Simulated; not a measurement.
Computed with an electronic-structure code, DFT PBE, scalar-relativistic, plane waves, PAW. All cells share a 420 eV cutoff and Γ-centred k meshes spaced about 0.3 Å⁻¹ or finer (0.25 for metals, 2π included). No spin polarisation.

All energies are static (0 K, no zero-point motion).

Two relaxed structures of LaPt2:

A.

Space group P4/nmm:1 (No. 129). a = 4.221 Å, b = 4.221 Å, c = 7.405 Å, α = 90.00°, β = 90.00°, γ = 90.00°
```csv
atom,site,symmetry,x,y,z
La,2c,4mm,0.0000,0.5000,0.3209
Pt,2a,-4m2,0.0000,0.0000,0.0000
Pt,2c,4mm,0.0000,0.5000,0.7395
```

B.

Space group Fd-3m:1 (No. 227). a = 7.862 Å, b = 7.862 Å, c = 7.862 Å, α = 90.00°, β = 90.00°, γ = 90.00°
```json
{"atom": "La", "site": "8b", "symmetry": "-43m", "x": "0.0000", "y": "0.0000", "z": "0.5000"}
{"atom": "Pt", "site": "16c", "symmetry": ".-3m", "x": "0.1250", "y": "0.1250", "z": "0.1250"}
```

Question: Which is lower in energy, and by how much?

Answer: B is lower, by 163 meV/atom. A has the Cu2Sb type, space group P4/nmm (No. 129), 22.0 Å³/atom and no gap on its mesh; B has the cubic Laves (C15) type, space group Fd-3m (No. 227), 20.2 Å³/atom and no gap. Counting all near atoms (those within 1.25 times the shortest distance at each site; a plus sign parts nearer from farther groups; a slash parts the counts of unlike sites), A has La 9, Pt 9/12 and B has La 16, Pt 6+6. The denser one is the lower, and pressure would at first widen the difference. In A, La has 9 Pt at 3.02–3.18 Å and 8 La at 3.99–4.22 Å; Pt on a site of symmetry -4m2 has 8 Pt at 2.86–2.98 Å and 4 La at 3.18 Å; around Pt on a site of symmetry 4mm lie 4 Pt at 2.86 Å and 5 La at 3.02–3.10 Å. In B, around La lie 12 Pt at 3.26 Å and 4 La at 3.40 Å; Pt is surrounded by 6 Pt at 2.78 Å and 6 La at 3.26 Å. Both come from trial cells of a structure search. B has the structure into which a cell as deposited in COD relaxes.

Spin–orbit coupling, which can matter for Pt, is left out. Cells relaxed within their symmetry can be saddle points.

Wall times, where recorded: PBE cell relaxation (4 runs, 6 atoms), 28 to 93 s each on one thread; PBE phonon run, 15 min on 3 threads. They ran on AMD EPYC 7R43 (Zen 3). Launch command of the longest: `dft run input.yaml --threads 3 --pin off --max-ram 7680MiB --backend cpu --events-out ev --progress --plain --runs-dir out`. Each time covers all that its run computed. The hosts were shared, so the times are rough. The program was a development build.
